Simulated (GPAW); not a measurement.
InP: relaxation of cell and atoms with LDA

InP:

```
CELL_PARAMETERS angstrom
0.00000 2.93050 2.93050
2.93050 0.00000 2.93050
2.93050 2.93050 0.00000
ATOMIC_POSITIONS crystal
In 0.00000 0.00000 0.00000
P 0.75000 0.75000 0.75000
```

```json
{
  "Program": "GPAW 26.7.0",
  "Task": "relaxation of cell and atoms",
  "Functional": "LDA",
  "Potentials or basis": "the program's PAW data sets (release 1.2.1) made for this functional",
  "Cutoff": "600 eV",
  "Basis": "pw",
  "k mesh": "8 × 8 × 8",
  "Occupations": "fermi-dirac, width 0.05 eV",
  "Spin": "no spin polarisation",
  "Target pressure": "5 GPa",
  "Maxiter": "150",
  "Optimizer": "BFGS",
  "Fmax": "0.02 eV/Å",
  "Max steps": "60",
  "Convergence": "density=1e-05 forces=0.0001"
}
```

| Item | Value |
| --- | --- |
| Relaxed volume | 23.19 Å³/atom |
| Relaxed cell | a = 4.033 Å, b = 4.033 Å, c = 4.033 Å, α = 60.00°, β = 60.00°, γ = 60.00° |
| Space group after relaxing (to 0.05 Å) | F-43m (No. 216) |
| Energy change on relaxing (the enthalpy is what falls) | +19.0 meV/atom |
| Ionic steps | 4 |
| Pressure after relaxing | 5.0 GPa |
| Band gap on the k mesh | 0.92 eV, direct |

Step by step:
| step | energy change (eV) | largest force (eV/Å) | pressure (GPa) | volume (Å³) |
| --- | --- | --- | --- | --- |
| 1 | 0.0000 | 0.0000 | -1.48 | 50.33 |
| 2 | -0.0048 | 0.0000 | 0.01 | 49.25 |
| 3 | 0.0481 | 0.0000 | 5.59 | 46.08 |
| 4 | 0.0379 | 0.0000 | 4.96 | 46.39 |

Final structure:
```xyz
2
Lattice="0.0000 2.8518 2.8518 2.8518 0.0000 2.8518 2.8518 2.8518 0.0000" Properties=species:S:1:pos:R:3 pbc="T T T"
In    0.0000    0.0000    0.0000
P     4.2778    4.2778    4.2778
```

Levels at points of the mesh, in eV from the valence-band top:
```
           k point  band 5  band 6  band 7  band 8  band 9  band 10  band 11  band 12  band 13  band 14
(0.00, 0.00, 0.00)  -14.09  -12.16    0.00    0.00    0.00     0.92     3.91     3.91     3.91     8.68
(0.50, 0.50, 0.00)  -14.04   -9.34   -6.25   -2.67   -2.67     1.45     2.09     9.51     9.94     9.94
(0.50, 0.50, 0.50)  -14.07  -10.11   -6.31   -1.13   -1.13     1.50     4.68     4.68     7.04     9.64
```

Run time: 48 s on 1 thread of Arm Neoverse V2, on a shared host, peak memory 0.21 GiB.

Caveat: the real-space grid changes only in steps as the cell moves; spin-orbit coupling is left out, which moves the levels of the heavy elements. Zero-point motion and thermal expansion aren't in these numbers.
